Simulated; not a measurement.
**Ni3C: the lowest state among those tried**

We look at Ni3C: an experimental structure (space group R-3c), with 8 atoms per cell. Source: COD entry 1528750, which need not be the ambient phase.

```yaml
crystal:
  lattice:
    - [2.27650, 1.31434, 4.30667]
    - [-2.27650, 1.31434, 4.30667]
    - [0.00000, -2.62868, 4.30667]
  atoms:
    - { symbol: Ni, position: [0.08330, 0.41670, 0.75000] }
    - { symbol: Ni, position: [0.75000, 0.08330, 0.41670] }
    - { symbol: Ni, position: [0.41670, 0.75000, 0.08330] }
    - { symbol: Ni, position: [0.91670, 0.58330, 0.25000] }
    - { symbol: Ni, position: [0.25000, 0.91670, 0.58330] }
    - { symbol: Ni, position: [0.58330, 0.25000, 0.91670] }
    - { symbol: C, position: [0.50000, 0.50000, 0.50000] }
    - { symbol: C, position: [0.00000, 0.00000, 0.00000] }
```

Atoms are numbered from 1 in the order listed.

The calculation used an electronic-structure code, DFT, PBEsol, PAW, plane waves, scalar-relativistic.

- Plane-wave cutoff: 420 eV
- k-point mesh: 5×5×5 (Γ-centred)
- Occupations: Fermi–Dirac smearing, 0.1 eV

“Lowest” means lowest among the runs made in this cell.

Question: Which state comes out lowest among 15 converged runs with various starts and settings? Give the order, the site moments and the gap.

Answer: Non-magnetic, no gap on the k-mesh.

Timing: the run behind this (8 atoms in its input) needed 9.1 s of wall time on 2 threads (processor not recorded). The program was a development build.
